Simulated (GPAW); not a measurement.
Runs of GPAW 26.7.0 on Al3Cu. Symmetry: Pm-3m, No. 221, cubic system. The conventional cell has a = 3.924 Å, b = 3.924 Å, c = 3.924 Å, α = 90.00°, β = 90.00°, γ = 90.00°. Cu (site symmetry m-3m) has 12 Al at 2.77 Å as nearest neighbours. Around Al (site symmetry 4/mmm) lie 4 Cu at 2.77 Å and 8 Al at 2.77 Å. The cell comes from a database or a generator and needn't be the stable form of this composition.

```tsv
level	gap on the mesh (eV)	pressure (GPa)	relaxed volume (Å³/atom)
PBEsol+D4	none	0.0	14.46
PBEsol+D3	none	0.0	14.42
PBEsol+D3(BJ)+ATM	none	0.0	(b)
PBEsol	none	0.1	14.78
PBEsol+D3(BJ)	none	0.0	(a)
```

Alike in all rows: task relaxation of cell and atoms; potentials or basis PAW data sets generated in the run's folder for this functional, pw; no spin polarisation; cell relaxed; k mesh 7 × 7 × 7; cutoff (eV) 600; smearing fermi-dirac 0.05 eV.

**Question.** Fill in the values left out.

**Answer.** (a) 14.22; (b) 14.30.

Caveats: with this Cu data set, volumes or pressures lay over 1.5 % or 2 GPa off other programs in two to four cells of ten; the real-space grid changes only in steps as the cell moves; pairwise dispersion overbinds metals, which lowers pressure and volume (some runs).

A k mesh can miss the band edges.

A gap of «none» marks a metal or a gap under the smearing width.

Not every run made on this cell is shown here.

Run times: 5 timed runs behind this (inputs of 4 atoms) took 66 to 87 s of wall time each (median 86 s), on one thread of Arm Neoverse V1. Of these: PBEsol cell relaxation, 66 s; PBEsol+D3 cell relaxation, 83 s; PBEsol+D3(BJ) cell relaxation, 86 s; PBEsol+D4 cell relaxation, 86 s. Each time covers all that its run computed. The hosts were shared with other jobs.
